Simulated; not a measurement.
LaBi, one cell by several methods

```
La Bi
1.0
     0.00000    3.28250    3.28250
     3.28250    0.00000    3.28250
     3.28250    3.28250    0.00000
La Bi
1 1
Direct
  0.00000 0.00000 0.00000
  0.50000 0.50000 0.50000
```

Atom numbers follow the list: La1, Bi2.

The cell is COD entry 9008657, as deposited and not checked against the literature; nothing was relaxed. It differs from other determinations.

No spin–orbit coupling, which matters for the heavy atoms here.

All numbers are computed: DFT, PBE, PAW with the program's default frozen-core files, scalar-relativistic; DFT, PBE, all-electron LAPW, scalar-relativistic.

For PAW: a Γ-centred 10×10×10 k mesh, Fermi–Dirac smearing of 0.03 eV, cutoff 420 eV, no spin polarisation. LAPW targets a basis error of 0.25 meV/atom. The runs share mesh, smearing and spin set-up. Plane-wave (PAW) pressures include the program's estimate of the Pulay term.

Stress and pressure are positive in compression.

Levels count from the Fermi level.

PAW results:

| quantity | PAW |
| --- | --- |
| pressure (GPa) | 2.26 |
| highest filled level at X (eV) | -0.266 |
| lowest empty level at X (eV) | 1.883 |
| highest filled level at K (eV) | -1.028 |
| lowest empty level at K (eV) | 0.948 |
| highest filled level at L (eV) | -1.671 |
| lowest empty level at L (eV) | 1.647 |

What does all-electron LAPW give for the same quantities?


```tsv
quantity	LAPW
pressure (GPa)	2.28
highest filled level at X (eV)	-0.267
lowest empty level at X (eV)	1.897
highest filled level at K (eV)	-1.029
lowest empty level at K (eV)	0.949
highest filled level at L (eV)	-1.673
lowest empty level at L (eV)	1.657
```

Timing: of two timed runs behind this (inputs of 2 atoms), the shorter needed 14 s of wall time and the longer 28 s, on one thread (processor not recorded). The program was a development build.
